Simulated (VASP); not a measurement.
A run of VASP 6.6.1:

The input INCAR:

```
PREC = Accurate ; ENCUT = 520
EDIFF = 1E-6 ; ISMEAR = 0
SIGMA = 0.05 ; LREAL = F
LASPH = T ; NELM = 150
ALGO = Normal ; ISIF = 2
LWAVE = F ; LCHARG = F
ISPIN = 2 ; MAGMOM = 0 3 0 0
LORBIT = 11 ; NUPDOWN = 1
LMAXMIX = 6 ; LDAU = T
LDAUTYPE = 2 ; LDAUL = -1 3 -1
LDAUU = 0 2 0 ; LDAUJ = 0 0 0
LDAUPRINT = 1 ; GGA = PS
```

KPOINTS

```
Automatic mesh
0
Gamma
  5 5 4
```

File POSCAR:

```
NaNdS2
1.0
    4.1239804500      0.0000000000      0.0000000000
    0.0000000000      4.1239804500      0.0000000000
    0.0000000000      0.0000000000      5.6028986100
Na Nd S
1 1 2
Direct
    0.0000000000      0.0000000000      0.0000000000
    0.5000000000      0.5000000000      0.5000000000
    0.0000000000      0.0000000000      0.5000000000
    0.5000000000      0.5000000000      0.0000000000
```

Potentials or basis: VASP PAW PBE potentials, release 64 (Na_pv, Nd, S).

The run is started by

```sh
$ cat potpaw_PBE.64/Na_pv/POTCAR potpaw_PBE.64/Nd/POTCAR potpaw_PBE.64/S/POTCAR > POTCAR
$ mpirun -np 1 vasp_std > vasp.out
```

Hardware: 1 thread of Intel(R) Xeon(R) Platinum 8259CL CPU @ 2.50GHz (Skylake/Cascade Lake), with other jobs on the host.

Q: How long does it take, and how much memory?

A: It took 4.2 min on 1 thread of Intel(R) Xeon(R) Platinum 8259CL CPU @ 2.50GHz (Skylake/Cascade Lake), on a shared host, peak memory 0.28 GiB. Counts: scf iterations 35, k points 18.
